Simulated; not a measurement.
**What moves the pressure of HgSe?**

```yaml
crystal:
  lattice:
    - [0.00000, 2.90461, 2.90461]
    - [2.90461, 0.00000, 2.90461]
    - [2.90461, 2.90461, 0.00000]
  atoms:
    - { symbol: Hg, position: [0.00000, 0.00000, 0.00000] }
    - { symbol: Se, position: [0.50000, 0.50000, 0.50000] }
```

Atom numbers follow the list: Hg1, Se2.

The cell is the one relaxed in the Materials Project (mp-957), not relaxed further here; entries there can be hypothetical.

Theory: DFT, PBEsol, all-electron LAPW, scalar-relativistic.

Sampling and basis: a Γ-centred 10×10×10 k mesh, Fermi–Dirac smearing of 0.03 eV, basis error target 0.25 meV/atom, no spin polarisation.

Spin–orbit coupling is off unless a change turns it on.

In this reference run the pressure is -4.5 GPa (positive in compression). Each change below is made alone, on the same k mesh, with fractional coordinates held unless an atom is moved; x, y and z are the Cartesian axes.

(1) Order the changes by the shift of the pressure, most negative first.
A. volume scaled by 1.02
B. functional r2scan
C. no relativity
D. functional pbe
E. spin-orbit coupling on
F. functional lda

Answers

(1) F (-2.0 GPa), A (-0.9 GPa), E (-0.5 GPa), B (+2.3 GPa), D (+3.9 GPa), C (+5.2 GPa).

Timing: 7 timed runs behind this (inputs of 2 atoms) took 25 s to 4.5 min of wall time each (median 30 s), on one thread (processor not recorded). Launch command of the longest: `dft run input.yaml --threads 1 --pin off --max-ram 2048MiB --backend cpu --events-out ev --progress --plain --runs-dir out`. The program was a development build.
